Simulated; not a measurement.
Two states of CrF$_{3}$

```
Cr F
1.0
     2.39751    1.38421    4.35263
    -2.39751    1.38421    4.35263
     0.00000   -2.76841    4.35263
Cr F
2 6
Direct
  0.00000 0.00000 0.00000
  0.50000 0.50000 0.50000
  0.88380 0.61620 0.25000
  0.25000 0.88380 0.61620
  0.61620 0.25000 0.88380
  0.11620 0.38380 0.75000
  0.75000 0.11620 0.38380
  0.38380 0.75000 0.11620
```

Method: r2SCAN; PAW, plane waves to 500 eV, 5×5×5 Γ-centred mesh, fermi-dirac occupations (width 0.1 eV), atoms fixed.

State A: Cr1 up, Cr2 down (collinear spin). State B: Cr1 up, Cr2 up (collinear spin).

Q: Compare the two self-consistent states.

A: State A is lower by 4.5 meV an atom at zero smearing.

```tsv
state	free energy (meV/atom)	largest moment in a small sphere (μB)	net moment (μB/cell)	gap on mesh (eV)	pressure (GPa)	largest force (eV/Å)
A	0.0	2.33	0.00	3.10	9.3	0.35
B	4.5	2.37	6.00	2.47	9.9	0.41
```

Origin: a database entry at a rescaled volume. Caveats: an odd or shifted mesh can miss the band edges, so this level's true gap may be smaller.

Time and hardware: of two timed runs behind this (inputs of 8 atoms), the shorter took 89 s of wall time and the longer 1.9 min, on one thread (processor not recorded). The program was a development build.
